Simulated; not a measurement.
The cell is COD entry 1523300, as deposited and not checked against the literature; nothing was relaxed. The listed cell was then made from it by scaling, straining or moving an atom.

An input for ScPt3: DFT, PBEsol, PAW with the program's default frozen-core files, scalar-relativistic. The PAW files were made with PBE; their cores are remade for this functional.

Command: `dft run input.yaml --threads 1 --pin off --max-ram 4096MiB --backend cpu --events-out ev --progress --plain --runs-dir out` The run took 11 s on 1 thread of Arm Neoverse V1 (shared host), peak memory 0.47 GiB.

```yaml
crystal:
  lattice:
    - [3.91446, 0.0, 0.0]
    - [0.0, 3.91446, 0.0]
    - [0.0, 0.0, 3.954]
  atoms:
    - { symbol: Sc, position: [0.0, 0.0, 0.0] }
    - { symbol: Pt, position: [0.0, 0.5, 0.5] }
    - { symbol: Pt, position: [0.5, 0.0, 0.5] }
    - { symbol: Pt, position: [0.5, 0.5, 0.0] }
kpoints:
  mp_grid: { grid: [9, 9, 9] }
scf:
  occupations: { method: fermi_dirac, width: 0.03 }
hamiltonian:
  xc: pbesol
  pseudopotentials: { kind: paw }
output:
  forces: true
  stress: true
  eigenvalues: true
  efg: { contact_densities: true }
```

The results part of the log:

```
SCF 1 converged in 6 iterations: F = -39267.075985 eV  dr2 = 5.73e-8
  greatest PAW one-centre occupation: 1.000 electrons in one spin orbital (limit 2), on the Pt atom at site 2 (counted from 0), in its partial waves of l = 0
SCF converged after 6 iterations
Free energy (F): -39267.075985 eV
Harris-Foulkes:  -39267.075985 eV  (|F-HF|=3.24e-8)
Internal energy: -39267.068518 eV  (E = F + TS)
E sigma→0 (E₀):  -39267.072251 eV
Entropy (-TS):   -0.007467 eV (-1.867 meV/atom)
Fermi energy:    21.273073 eV
--- Per-component energies (eV) ---
  E_band       = -536.279470
  E_kinetic    = 2183.777918
  E_local      = -5304.926728  (includes V_loc(G=0)·N_el)
  E_nonlocal   = 688.592919
  E_hartree    = 1964.506639
  E_xc         = -889.922645
  E_vxc        = -1043.151023  (∫ρ·V_xc dr)
  E_paw        = -28880.765739  (= ΣΔE_a)
  E_vpaw       = -989.569883  (= ΣTr[D̂ρ^β])
  E_aug_tail   = 0.000582  (compensation charges beyond the density's cutoff)
  E_ewald      = -9029.321432
  E_core_change = 0.989969  (= ΣΔE_core)
  E_smearing   = -0.007467  (= −TS)
  E_closure    = -0.000000  (closes the sum)
  Σ components = -39267.075985   (vs F -39267.075985, Δ=0.00e0)
--- Forces (eV/Å), atoms counted from 1 ---
  atom   1  Sc     0.00000000    -0.00000000     0.00000000
  atom   2  Pt     0.00000000     0.00000000     0.00000000
  atom   3  Pt     0.00000000    -0.00000000     0.00000000
  atom   4  Pt     0.00000000     0.00000000     0.00000000
  max |Σ_I F_I| component: 8.99e-29 eV/Å
--- Stress (GPa, compression-positive) ---
        5.135633       0.000000       0.000000
        0.000000       5.135633       0.000000
        0.000000       0.000000       3.368852
  P = ⅓ Tr σ = 4.5467 GPa (45.467 kbar)
--- PAW observables at the nuclei: V_zz in 10²¹ V/m², potentials from the cell's mean, atoms counted from 1 ---
  atom   1  Sc V_zz =    +0.017086   η = 0.0000   by run symmetry: allowed
            electrostatic potential = -2384.917159 V   contact ρ = 48431.288237 e/Å³
  atom   2  Pt V_zz =    -5.316028   η = 0.2071   by run symmetry: allowed
            electrostatic potential = -16125.986191 V   contact ρ = 12069416.328030 e/Å³
  atom   3  Pt V_zz =    -5.316028   η = 0.2071   by run symmetry: allowed
            electrostatic potential = -16125.986191 V   contact ρ = 12069416.328030 e/Å³
  atom   4  Pt V_zz =    -5.724962   η = 0.0000   by run symmetry: allowed
            electrostatic potential = -16125.973719 V   contact ρ = 12069417.795728 e/Å³
--- Band table (eV; the first three rows and the last of 75) ---
  k-point 0: bands = ["-77.2089", "-77.1789", "-77.1709", "-31.5492", "-31.5466", "-31.5466", "-31.3450", "-31.3450", "-31.3369", "-31.2357", "-31.2298", "-31.2298", "-27.4038", "-6.1717", "-6.1715", "-6.1715", "11.8894", "14.6811", "14.9701", "14.9899", "15.2420", "15.2420", "15.2423", "18.3389", "18.4285", "18.4285", "20.1376", "20.2527", "21.2864", "21.7586", "21.7586", "21.8472", "23.5439", "23.7407", "23.7407", "24.6925", "24.7506", "25.8338", "25.8338"]
  k-point 1: bands = ["-77.2080", "-77.1798", "-77.1709", "-31.5414", "-31.5414", "-31.5405", "-31.3469", "-31.3469", "-31.3373", "-31.2460", "-31.2332", "-31.2332", "-27.4024", "-6.1796", "-6.1729", "-6.1729", "12.0513", "14.7815", "15.0331", "15.1233", "15.2965", "15.3444", "15.3444", "18.2489", "18.4709", "18.4709", "19.9991", "20.2637", "21.1383", "21.1624", "21.1624", "21.8476", "22.6264", "23.9556", "23.9556", "24.6739", "24.8314", "25.8775", "26.0914"]
  k-point 2: bands = ["-77.2054", "-77.1824", "-77.1709", "-31.5270", "-31.5270", "-31.5153", "-31.3531", "-31.3531", "-31.3382", "-31.2753", "-31.2417", "-31.2417", "-27.3990", "-6.1997", "-6.1762", "-6.1762", "12.5177", "15.0535", "15.1976", "15.4491", "15.5052", "15.6477", "15.6477", "18.0073", "18.5582", "18.5582", "19.6134", "20.1318", "20.1318", "20.2589", "20.7353", "21.0168", "21.8485", "23.8153", "23.8153", "24.4751", "24.6930", "25.8474", "27.0393"]
  k-point 74: bands = ["-77.1940", "-77.1825", "-77.1819", "-31.6510", "-31.5011", "-31.4997", "-31.4992", "-31.2728", "-31.2555", "-31.2408", "-31.2402", "-31.2276", "-27.3973", "-6.2039", "-6.2017", "-6.1984", "14.4949", "14.5985", "14.6016", "15.2961", "17.3365", "17.3747", "17.4937", "18.1980", "18.3775", "18.4149", "18.9554", "19.0614", "20.3147", "20.5660", "20.5844", "21.3347", "21.4205", "22.2360", "22.2382", "23.9493", "23.9944", "24.4178", "25.3701"]
```
